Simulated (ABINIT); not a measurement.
# TiSeS (P3m1) in ABINIT: settings compared

One crystal, TiSeS, is run at these levels: LDA, PBEsol; tasks: relaxation of cell and atoms, single point.

Everything below comes from runs of ABINIT 10.8.3 (patched build). Logs are shortened: lines on timing, memory, paths and dates and some standing lists are left out, and cuts for length are marked. The log counts tension as positive stress, the text compression.

**1. The structure**

Symmetry: P3m1, No. 156, trigonal system. Conventional cell: a = 3.488 Å, b = 3.488 Å, c = 6.182 Å, α = 90.00°, β = 90.00°, γ = 120.00°. Around Se (site symmetry 3m) lie 3 Ti at 2.57 Å. Ti (site symmetry 3m) has 3 S at 2.41 Å and 3 Se at 2.57 Å as nearest neighbours. Around S (site symmetry 3m) lie 3 Ti at 2.41 Å.

The cell comes from a database or a generator and needn't be the stable form of this composition.

**2. Relaxation of cell and atoms, LDA**

File run.abi:

```
# Pseudopotentials
pp_dirpath "./"
pseudos "Se.upf, Ti.upf, S.upf"

# Structure
acell 3.4882679803 3.4882679802 6.18189375 Angstrom
rprim
     1.0000000000     0.0000000000     0.0000000000
    -0.5000000000     0.8660254038     0.0000000000
     0.0000000000     0.0000000000     1.0000000000
ntypat 3
znucl 34 22 16
natom 3
typat 1 2 3
chkprim 0
chksymtnons 0
tolsym 1.0e-6
xred
            2/3            1/3   0.2432106800
            1/3            2/3   0.9859768000
            0.0            0.0   0.7708135100

# Plane-wave basis
ecut 1170.089609 eV
ecutsm 0.5

# k points
kptopt 1
ngkpt 7 7 4
nshiftk 1
shiftk 0.0 0.0 0.0

# Exchange and correlation
ixc 7

# Bands and occupations
nband 21
occopt 3
tsmear 0.05 eV

# SCF cycle
nstep 80
tolvrs 1.0e-12

# Output
iomode 3
prteig 0
prtebands 0
prtwf 0
prtden 0

# Relaxation
ionmov 2
optcell 2
ntime 50
tolmxf 2.0e-5
dilatmx 1.08
```

Potentials or basis: PseudoDojo NC SR LDA v0.4.1 standard.

Started as:

```sh
$ mpirun --bind-to none -np 4 abinit run.abi > log 2>&1
```

run.abo:

```text
.Version 10.8.3 of ABINIT
 Symmetries : space group P3 m 1 (#156); Bravais hP (primitive hexag.)
================================================================================
 Values of the parameters that define the memory need of the present run
     intxc =       0    ionmov =       2      iscf =       7    lmnmax =       6
     lnmax =       6     mgfft =      80  mpssoang =       3    mqgrid =    3725
     natom =       3  nloc_mem =       1    nspden =       1   nspinor =       1
    nsppol =       1      nsym =       6    n1xccc =    2501    ntypat =       3
    occopt =       3   xclevel =       1
       mpw =        7490          nfft =      162000          nkpt =          28
================================================================================
================================================================================

--------------------------------------------------------------------------------
------------- Echo of variables that govern the present computation ------------
--------------------------------------------------------------------------------
 -outvars: echo values of preprocessed input variables --------
            acell      6.5918711365E+00  6.5918711364E+00  1.1682086127E+01 Bohr
              amu      7.89600000E+01  4.78800000E+01  3.20660000E+01
          chkprim           0
      chksymtnons           0
          dilatmx      1.08000000E+00
             ecut      4.30000000E+01 Hartree
           ecutsm      5.00000000E-01 Hartree
           ionmov           2
              ixc           7
         kptrlatt        7    0    0      0    7    0      0    0    4
          kptrlen      4.61430980E+01
            natom           3
            nband          21
            ngfft          45      45      80
             nkpt          28
            nstep          80
             nsym           6
            ntime          50
           ntypat           3
           occopt           3
          optcell           2
           prtden           0
        prtebands           0
           prteig           0
            prtwf           0
            rprim      1.0000000000E+00  0.0000000000E+00  0.0000000000E+00
                      -5.0000000000E-01  8.6602540380E-01  0.0000000000E+00
                       0.0000000000E+00  0.0000000000E+00  1.0000000000E+00
          spgroup         156
           tolmxf      2.00000000E-05
           tolsym      1.00000000E-06
           tolvrs      1.00000000E-12
           tsmear      1.83746611E-03 Hartree
            typat      1  2  3
           xangst      1.7441339902E+00  1.0069762287E+00  1.5035025826E+00
                       3.3333267074E-11  2.0139524574E+00  6.0952038176E+00
                       0.0000000000E+00  0.0000000000E+00  4.7650872199E+00
            xcart      3.2959355683E+00  1.9029092876E+00  2.8412081108E+00
                       6.2990745652E-11  3.8058185751E+00  1.1518265897E+01
                       0.0000000000E+00  0.0000000000E+00  9.0047098116E+00
             xred      6.6666666667E-01  3.3333333333E-01  2.4321068000E-01
                       3.3333333333E-01  6.6666666667E-01  9.8597680000E-01
                       0.0000000000E+00  0.0000000000E+00  7.7081351000E-01
            znucl       34.00000   22.00000   16.00000

================================================================================

 chkinp: Checking input parameters for consistency.

================================================================================
== DATASET  1 ==================================================================

--- !DatasetInfo
iteration_state: {dtset: 1, }
dimensions: {natom: 3, nkpt: 28, mband: 21, nsppol: 1, nspinor: 1, nspden: 1, mpw: 7490, }
cutoff_energies: {ecut:  43.0, pawecutdg:  -1.0, }
electrons: {nelect:   3.40000000E+01, charge:   0.00000000E+00, occopt:   3.00000000E+00, tsmear:   1.83746611E-03, }
meta: {optdriver: 0, ionmov: 2, optcell: 2, iscf: 7, paral_kgb: 0, }
...

 Exchange-correlation functional for the present dataset will be:
  LDA: Perdew-Wang 92 LSD fit to Ceperley-Alder data - ixc=7
  J.P.Perdew and Y.Wang, PRB 45, 13244 (1992)

 Real(R)+Recip(G) space primitive vectors, cartesian coordinates (Bohr,Bohr^-1):
 R(1)=  6.5918711  0.0000000  0.0000000  G(1)=  0.1517020  0.0875852  0.0000000
 R(2)= -3.2959356  5.7087279  0.0000000  G(2)=  0.0000000  0.1751704  0.0000000
 R(3)=  0.0000000  0.0000000 11.6820861  G(3)=  0.0000000  0.0000000  0.0856011
 Unit cell volume ucvol=  4.3961090E+02 bohr^3
 Angles (23,13,12)=  9.00000000E+01  9.00000000E+01  1.20000000E+02 degrees

 getcut: wavevector=  0.0000  0.0000  0.0000  ngfft=  45  45  80
         ecut(hartree)=     50.155   => boxcut(ratio)=   2.09373

--- Pseudopotential description ------------------------------------------------
- pspini: atom type   1  psp file is ./Se.upf
  34.00000  16.00000  180309                  znucl, zion, pspdat
12 -1012 2 -1 1198                            pspcod,pspxc,lmax,lloc,mmax
     nproj     2     2     2

- pspini: atom type   2  psp file is ./Ti.upf
  22.00000  12.00000  180309                  znucl, zion, pspdat
12 -1012 2 -1 1568                            pspcod,pspxc,lmax,lloc,mmax
     nproj     2     2     2

- pspini: atom type   3  psp file is ./S.upf
  16.00000   6.00000  180309                  znucl, zion, pspdat
12 -1012 2 -1 1132                            pspcod,pspxc,lmax,lloc,mmax
     nproj     2     2     2

   1.76348402E+03                                ecore*ucvol(ha*bohr**3)
--------------------------------------------------------------------------------

================================================================================

=== [ionmov= 2] Broyden-Fletcher-Goldfarb-Shanno method (forces)
================================================================================

--- Iteration: ( 1/50) Internal Cycle: (1/1)
--------------------------------------------------------------------------------

---SELF-CONSISTENT-FIELD CONVERGENCE--------------------------------------------
[... 1029 lines left out ...]
 Difference of energy with previous step (new-old):
           Absolute (Ha)=-2.75922E-04
           Relative     =-1.43915E-06

--- Iteration: (10/50) Internal Cycle: (1/1)
--------------------------------------------------------------------------------

---SELF-CONSISTENT-FIELD CONVERGENCE--------------------------------------------

--- !BeginCycle
iteration_state: {dtset: 1, itime: 10, icycle: 1, }
solver: {iscf: 7, nstep: 80, nline: 4, wfoptalg: 0, }
tolerances: {tolvrs: 1.00E-12, }
...
[... 99 lines left out ...]
 Difference of energy with previous step (new-old):
           Absolute (Ha)=-1.41459E-04
           Relative     =-7.37817E-07

--- Iteration: (11/50) Internal Cycle: (1/1)
--------------------------------------------------------------------------------

---SELF-CONSISTENT-FIELD CONVERGENCE--------------------------------------------

--- !BeginCycle
iteration_state: {dtset: 1, itime: 11, icycle: 1, }
solver: {iscf: 7, nstep: 80, nline: 4, wfoptalg: 0, }
tolerances: {tolvrs: 1.00E-12, }
...
[... 98 lines left out ...]
 Difference of energy with previous step (new-old):
           Absolute (Ha)=-6.28610E-05
           Relative     =-3.27869E-07

--- Iteration: (12/50) Internal Cycle: (1/1)
--------------------------------------------------------------------------------

---SELF-CONSISTENT-FIELD CONVERGENCE--------------------------------------------

--- !BeginCycle
iteration_state: {dtset: 1, itime: 12, icycle: 1, }
solver: {iscf: 7, nstep: 80, nline: 4, wfoptalg: 0, }
tolerances: {tolvrs: 1.00E-12, }
...
[... 97 lines left out ...]
 Difference of energy with previous step (new-old):
           Absolute (Ha)=-9.92036E-07
           Relative     =-5.17424E-09

--- Iteration: (13/50) Internal Cycle: (1/1)
--------------------------------------------------------------------------------

---SELF-CONSISTENT-FIELD CONVERGENCE--------------------------------------------

--- !BeginCycle
iteration_state: {dtset: 1, itime: 13, icycle: 1, }
solver: {iscf: 7, nstep: 80, nline: 4, wfoptalg: 0, }
tolerances: {tolvrs: 1.00E-12, }
...
[... 95 lines left out ...]
 Difference of energy with previous step (new-old):
           Absolute (Ha)=-4.41706E-08
           Relative     =-2.30384E-10

 At Broyd/MD step  13, gradients are converged :
  max grad (force/stress) = 8.2000E-06 < tolmxf= 2.0000E-05 ha/bohr (free atoms)

================================================================================

 ----iterations are completed or convergence reached----

 Mean square residual over all n,k,spin=   31.042E-09; max=  18.207E-06
 reduced coordinates (array xred) for    3 atoms
       0.666666666667      0.333333333333      0.268129564514
       0.333333333333      0.666666666667      0.985193304746
      -0.000000000000     -0.000000000000      0.746678120739
 rms dE/dt=  4.0842E-05; max dE/dt=  8.7992E-05; dE/dt below (all hartree)
    1      -0.000000000000      0.000000000000     -0.000002825312
    2      -0.000000000000      0.000000000000     -0.000085216974
    3       0.000000000000     -0.000000000000      0.000087992441

 cartesian coordinates (angstrom) at end:
    1      1.68609947473704     0.97346998560020     1.52285185868897
    2      0.00000000003222     1.94693997120039     5.59544210657083
    3      0.00000000000000    -0.00000000000000     4.24078622612807

 cartesian forces (hartree/bohr) at end:
    1      0.00000000000000    -0.00000000000000     0.00000026169358
    2      0.00000000000000    -0.00000000000000     0.00000793833829
    3     -0.00000000000000     0.00000000000000    -0.00000820003187
 frms,max,avg= 3.8053503E-06 8.2000319E-06   0.000E+00  0.000E+00  1.548E-09 h/b

 cartesian forces (eV/Angstrom) at end:
    1      0.00000000000000    -0.00000000000000     0.00001345682492
    2      0.00000000000000    -0.00000000000000     0.00040820576757
    3     -0.00000000000000     0.00000000000000    -0.00042166259249
 frms,max,avg= 1.9567898E-04 4.2166259E-04   0.000E+00  0.000E+00  7.961E-08 e/A
 length scales=  6.372532456519  6.372532456422 10.732769989252 bohr
              =  3.372198949442  3.372198949391  5.679537284323 angstroms
 Fermi (or HOMO) energy (hartree) =   0.23390   Average Vxc (hartree)=  -0.41326
 Eigenvalues (hartree) for nkpt=  28  k points:
 kpt#   1, nband= 21, wtk=  0.00510, kpt=  0.0000  0.0000  0.0000 (reduced coord)
  -1.85178   -1.51010   -1.51010   -1.50912   -1.50912   -1.50859   -0.99114   -0.98933
  -0.98933   -0.29196   -0.22430    0.01780    0.13633    0.13633    0.23577    0.25449
   0.25449    0.25837    0.25837    0.26809    0.36694
      occupation numbers for kpt#   1
   2.00000    2.00000    2.00000    2.00000    2.00000    2.00000    2.00000    2.00000
   2.00000    2.00000    2.00000    2.00000    2.00000    2.00000    0.53052    0.00003
   0.00003    0.00000    0.00000    0.00000    0.00000
 prteigrs : prtvol=0 or 1, do not print more k-points.

--- !EnergyTerms
iteration_state     : {dtset: 1, itime: 13, icycle: 1, }
comment             : Components of total free energy in Hartree
kinetic             :  1.05595661469369E+02
hartree             :  5.66258672557803E+01
xc                  : -3.57121064764937E+01
Ewald energy        : -1.09624597733629E+02
psp_core            :  4.67202290187531E+00
local_psp           : -1.64328544151847E+02
non_local_psp       : -4.89539632929391E+01
internal            : -1.91725660027885E+02
'-kT*entropy'       : -2.50377544761684E-04
total_energy        : -1.91725910405430E+02
total_energy_eV     : -5.21712780140449E+03
band_energy         : -2.41712235865060E+01
...

 rms coord change=  1.1567E-02   atom, delta coord (reduced):
     1        0.000000000000      0.000000000000      0.024918884514
     2        0.000000000000      0.000000000000     -0.000783495254
     3       -0.000000000000     -0.000000000000     -0.024135389261

 Cartesian components of stress tensor (hartree/bohr^3)
  sigma(1 1)= -3.56983045E-08  sigma(3 2)=  0.00000000E+00
  sigma(2 2)= -3.56980396E-08  sigma(3 1)=  0.00000000E+00
  sigma(3 3)= -3.99493763E-08  sigma(2 1)= -2.04862198E-13

-Cartesian components of stress tensor (GPa)         [Pressure=  1.0920E-03 GPa]
- sigma(1 1)= -1.05028038E-03  sigma(3 2)=  0.00000000E+00
- sigma(2 2)= -1.05027259E-03  sigma(3 1)=  0.00000000E+00
- sigma(3 3)= -1.17535123E-03  sigma(2 1)= -6.02725396E-09

== END DATASET(S) ==============================================================
================================================================================

 -outvars: echo values of variables after computation  --------
            acell      6.3725324565E+00  6.3725324564E+00  1.0732769989E+01 Bohr
           etotal     -1.9172591041E+02
            fcart      9.0009667777E-29 -1.5590131776E-28  2.6169357961E-07
                       1.0123336718E-29 -1.7534133538E-29  7.9383382919E-06
                      -1.0013300449E-28  1.7343545130E-28 -8.2000318715E-06
            rprim      1.0000000000E+00  0.0000000000E+00  0.0000000000E+00
                      -4.9999999999E-01  8.6602540379E-01  0.0000000000E+00
                       0.0000000000E+00  0.0000000000E+00  1.0000000000E+00
           strten     -3.5698304495E-08 -3.5698039644E-08 -3.9949376278E-08
                       0.0000000000E+00  0.0000000000E+00 -2.0486219804E-13
           xangst      1.6860994747E+00  9.7346998560E-01  1.5228518587E+00
                       3.2224210529E-11  1.9469399712E+00  5.5954421066E+00
                       2.0046855144E-27 -3.4722171641E-27  4.2407862261E+00
             xred      6.6666666667E-01  3.3333333333E-01  2.6812956451E-01
                       3.3333333333E-01  6.6666666667E-01  9.8519330475E-01
                      -1.3589251819E-39 -1.1889485434E-27  7.4667812074E-01
 Calculation completed.
```

Run time: 14 min. Hardware: 4 MPI ranks of Arm Neoverse V2, shared host; peak memory 0.4 GiB.

Results:

* Free energy: -5217.1278 eV
* Relaxed volume: 18.64 Å³/atom
* Relaxed cell: a = 3.372 Å, b = 3.372 Å, c = 5.680 Å, α = 90.00°, β = 90.00°, γ = 120.00°
* Space group after relaxing (to 0.05 Å): P3m1 (No. 156)
* Energy gained by relaxing: 42.8 meV/atom
* Ionic steps: 13
* Pressure after relaxing: 0.0 GPa
* Band gap on the k mesh: none (metal or under the smearing width)

Step by step:
```tsv
step	energy change (eV)	largest force (eV/Å)	pressure (GPa)	volume (Å³)
1	0.0000	0.3000	-5.20	65.14
2	-0.0320	0.1391	-3.85	64.11
3	-0.0701	0.4435	0.24	61.30
4	-0.0741	0.4000	0.10	61.23
5	-0.0899	0.1205	-0.31	60.16
6	-0.0910	0.1061	-0.34	60.11
7	-0.1108	0.4569	-0.01	57.68
8	-0.1153	0.4815	0.03	56.99
9	-0.1228	0.3583	0.20	55.31
10	-0.1266	0.2151	-0.15	55.91
11	-0.1283	0.0186	-0.11	56.00
12	-0.1283	0.0011	-0.02	55.96
13	-0.1283	0.0004	0.00	55.93
```

Final structure:
```
Se Ti S
1.0
     3.37220    0.00000    0.00000
    -1.68610    2.92041    0.00000
     0.00000    0.00000    5.67954
Se Ti S
1 1 1
Direct
  0.66667 0.33333 0.26813
  0.33333 0.66667 0.98519
  0.00000 0.00000 0.74668
```

**3. Single point, LDA (cell relaxed)**

File run.abi:

```
# Pseudopotentials
pp_dirpath "./"
pseudos "Se.upf, Ti.upf, S.upf"

# Structure
acell 3*1.0 Angstrom
rprim
     3.3721989500     0.0000000000     0.0000000000
    -1.6860994800     2.9204099600     0.0000000000
     0.0000000000     0.0000000000     5.6795372900
ntypat 3
znucl 34 22 16
natom 3
typat 1 2 3
xcart
     1.6860994902     0.9734699769     1.5228518346
    -0.0000000202     1.9469399831     5.5954420852
     0.0000000000     0.0000000000     4.2407862262 Angstrom
chkprim 0
chksymtnons 0
tolsym 1.0e-6

# Plane-wave basis
ecut 43.0

# k points
kptopt 1
ngkpt 7 7 4
nshiftk 1
shiftk 0.0 0.0 0.0

# Exchange and correlation
ixc 7

# Bands and occupations
nband 21
occopt 3
tsmear 0.05 eV

# SCF cycle
nstep 100
tolvrs 1.0e-10

# Output
iomode 3
prtwf 0
prtden 0
prteig 0
prtebands 0
enunit 1
```

Potentials or basis: PseudoDojo NC SR LDA v0.4.1 standard.

Started as:

```sh
$ mpirun --bind-to none -np 4 abinit run.abi > log 2>&1
```

Wall time 40 s (4 MPI ranks of Arm Neoverse V2, shared host); peak memory 0.28 GiB.

It converged, with:

| Item | Value |
| --- | --- |
| Free energy | -5217.1278 eV |
| Pressure | 0.0 GPa |
| Band gap on the k mesh | none (metal or under the smearing width) |
| Valence electrons inside the program's atomic spheres | Se 13.27; Ti 9.51; S 3.93 |

Levels at points of the mesh, in eV from the Fermi level:
```csv
k point,band 14,band 15,band 16,band 17,band 18,band 19,band 20,band 21
"(0.00, 0.00, 0.00)",-2.65,0.05,0.56,0.56,0.67,0.67,0.93,3.62
"(0.00, 0.00, 0.50)",-2.60,-2.60,0.39,0.39,0.54,0.54,1.55,4.08
```

**4. Single point, PBEsol (cell stretched)**

File run.abi:

```
pp_dirpath "./"
pseudos "Se.GGA_PBE-dft.xml, Ti.GGA_PBE-dft.xml, S.GGA_PBE-dft.xml"

acell 6.7631646476 6.7631646475 11.9856517622
rprim
     1.0000000000     0.0000000000     0.0000000000
    -0.5000000000     0.8660254038     0.0000000000
     0.0000000000     0.0000000000     1.0000000000
ntypat 3
znucl 34 22 16
natom 3
typat 1 2 3
xred
     0.6666666667     0.3333333333     0.2432106800
     0.3333333333     0.6666666667     0.9859768000
     0.0000000000     0.0000000000     0.7708135100
chkprim 0
chksymtnons 0
tolsym 1.0e-6

ecut 15.4
pawecutdg 30.8
pawxcdev 0
pawovlp 30

kptopt 1
ngkpt 7 7 4
nshiftk 1
shiftk 0.0 0.0 0.0

ixc -116133

nband 21
occopt 3
tsmear 0.05 eV

nstep 100
tolvrs 1.0e-9

iomode 3
prtwf 0
prteig 0
prtebands 0
enunit 1
prtvol 2
prtden 1
prtvha 1
prtvclmb 1
prtpot 1
```

Potentials or basis: unnamed-code PAW PBE default generated set, frozen core.

Started as:

```sh
$ abinit run.abi > log 2>&1
```

Wall time 2 min (1 thread of Arm Neoverse V2, shared host); peak memory 0.3 GiB.

It converged, with:

```
Free energy            : -5524.6814 eV
Pressure               : -7.9 GPa
Largest force          : 0.843 eV/Å
Band gap on the k mesh : none (metal or under the smearing width)
```

Forces on the atoms (eV/Å):
```
Se   0.000  0.000 -0.693
Ti   0.000  0.000 -0.151
S    0.000  0.000  0.843
```

Stress tensor (GPa, compression positive):
```
-8.75  0.00  0.00
 0.00 -8.75  0.00
 0.00  0.00 -6.05
```

Levels at points of the mesh, in eV from the Fermi level:
| k point | band 13 | band 14 | band 15 | band 16 | band 17 | band 18 | band 19 | band 20 | band 21 |
| --- | --- | --- | --- | --- | --- | --- | --- | --- | --- |
| (0.00, 0.00, 0.00) | -2.62 | -2.62 | -0.52 | 0.17 | 0.17 | 0.33 | 0.33 | 0.79 | 3.12 |
| (0.00, 0.00, 0.50) | -2.60 | -2.60 | -2.12 | 0.10 | 0.10 | 0.33 | 0.33 | 1.07 | 3.25 |

Caveat: the PAW data sets were made with another functional, which shifts forces and pressure a little; this functional lacks dispersion, which binds the layers, so the pressure and a relaxed spacing across them are unreliable; the atomic spheres overlap.

**5. Summary**

| task | level | potentials or basis | cell | cutoff (eV) | cell freedom (optcell) | optimiser (ionmov) | cutoff smearing ecutsm (Ha) | force stop (Ha/bohr) | fine-grid cutoff | gap on the mesh (eV) | pressure (GPa) |
| --- | --- | --- | --- | --- | --- | --- | --- | --- | --- | --- | --- |
| relaxation of cell and atoms | LDA | PseudoDojo NC SR LDA v0.4.1 standard | relaxed | 1170 | 2 | 2 | 0.5 | 2e-05 | - | none | 0.0 |
| single point | LDA | PseudoDojo NC SR LDA v0.4.1 standard | cell relaxed | 1170 | - | - | - | - | - | none | 0.0 |
| single point | PBEsol | unnamed-code PAW PBE default generated set, frozen core | cell stretched | 419 | - | - | - | - | 838.111 eV | none | -7.9 |

Alike in all rows: no spin polarisation; k mesh 7 × 7 × 4; smearing fermi-dirac 0.05 eV.

Caveats: the PAW data sets were made with another functional, which shifts forces and pressure a little (some runs); this functional lacks dispersion, which binds the layers, so the pressure and a relaxed spacing across them are unreliable (some runs); the atomic spheres overlap (some runs).

Total energies depend on the potentials used, so only differences within one code and one set of settings carry meaning.
